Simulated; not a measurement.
# Debugging a calculation of C

The input below was meant for crystalline C, with LDA, plane waves and PAW.

```yaml
crystal:
  lattice:
    - [1.22804797, -2.12706182, 0.0]
    - [1.22804797, 2.12706182, 0.0]
    - [0.0, 0.0, 7.17326776]
  atoms:
    - { symbol: C, position: [0.08337946, 0.91662054, 0.7531376] }
    - { symbol: C, position: [0.58337946, 0.41662054, 0.2468624] }
    - { symbol: C, position: [0.91662054, 0.08337946, 0.2468624] }
    - { symbol: C, position: [0.41662054, 0.58337946, 0.7531376] }
basis:
  ecutwfc: 420
kpoints:
  mp_grid: { grid: [18, 18, 6] }
hamiltonian:
  xc: lda
  hubbard: { sites: [{ species: C, l: d, u_eff: 4.0 }] }
scf:
  occupations: { method: gaussian, width: 0.1 }
output:
  forces: true
  stress: true
  eigenvalues: true
```

Command:

```bash
dft run input.yaml --threads 1 --pin off --max-ram 2560MiB --backend cpu --events-out ev --progress --plain --runs-dir out
```

Output, shortened:

```text
Error: inconsistent input (hamiltonian.hubbard.sites[].l, hamiltonian.hubbard.sites[].shell): the file of C doesn't list 3d, and it can't be added: PBE doesn't bind the shell 3d of the free atom, whose level lies at +0.72 eV. Type an atom or ion with it (hamiltonian.pseudopotentials.projection_atoms), take another file or name another shell
```

Task: Name the fault and the cure.

Result: The fault is a Hubbard U on a shell that the atom lacks. The term needs an orbital to project on. The cure is the entry removed.

Fix:

```diff
 hamiltonian:
-  hubbard: { sites: [{ species: C, l: d, u_eff: 4.0 }] }
```

Result of the mended run: a pressure of -3.92 GPa, a largest force of 0.026 eV/Å, a gap on the mesh of 0.02 eV.

The mended run took 24 s on 1 thread of AMD EPYC (Zen 3), with other jobs on the host, peak memory 0.43 GiB.

This form isn't the element's structure at ambient conditions.